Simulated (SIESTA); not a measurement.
LaSb:

```xyz
2
Lattice="0.0000 3.2450 3.2450 3.2450 0.0000 3.2450 3.2450 3.2450 0.0000" Properties=species:S:1:pos:R:3 pbc="T T T"
La    0.0000    0.0000    0.0000
Sb    3.2450    3.2450    3.2450
```

| Property | Result |
| --- | --- |
| Program | SIESTA 5.4.2 |
| Task | single point |
| Functional | PBEsol |
| Potentials or basis | PseudoDojo 0.4 standard (PBEsol files) |
| Basis | DZP (energy shift 0.003 Ry; two zetas on semicore shells) |
| Grid cutoff | 800 Ry |
| Energy shift | 0.003 Ry |
| k mesh | 7 × 7 × 7 |
| Occupations | fermi-dirac, width 0.05 eV |
| Spin | no spin polarisation |

On this cell: pressure -0.2 GPa; largest force zero by symmetry; band gap on the k mesh none (metal or under the smearing width).

The same run follows on a disturbed copy (atoms moved at random, drawn with an rms of 0.05 Å):

```
La Sb
1.0
     0.00000    3.24500    3.24500
     3.24500    0.00000    3.24500
     3.24500    3.24500    0.00000
La Sb
1 1
Cartesian
  0.0264 0.0316 -0.0477
  3.2459 3.2326 3.2191
```

Task: What does the disturbed cell give?

Result: The energy (extrapolated to zero smearing) moves by +3.7 meV/atom; pressure -0.2 GPa; largest force 0.252 eV/Å; band gap on the k mesh none (metal or under the smearing width).

Forces on the atoms (eV/Å):
```
La  -0.119 -0.196  0.103
Sb   0.119  0.197 -0.103
```

Stress tensor (GPa, compression positive):
```
-0.19 -0.03  0.02
-0.03 -0.11  0.03
 0.02  0.03 -0.20
```

Caveats: the basis of atomic orbitals isn't converged, which shifts pressures, moduli and gaps.

Time and hardware: of two timed runs behind this (PBEsol single point; inputs of 2 atoms), the shorter took 91 s of wall time and the longer 98 s, on one thread of Intel Xeon Platinum 8259CL (Skylake/Cascade Lake). Launch command of the longer: `siesta LaSb.fdf > LaSb.out 2>&1`. The hosts were shared, so the times are rough.
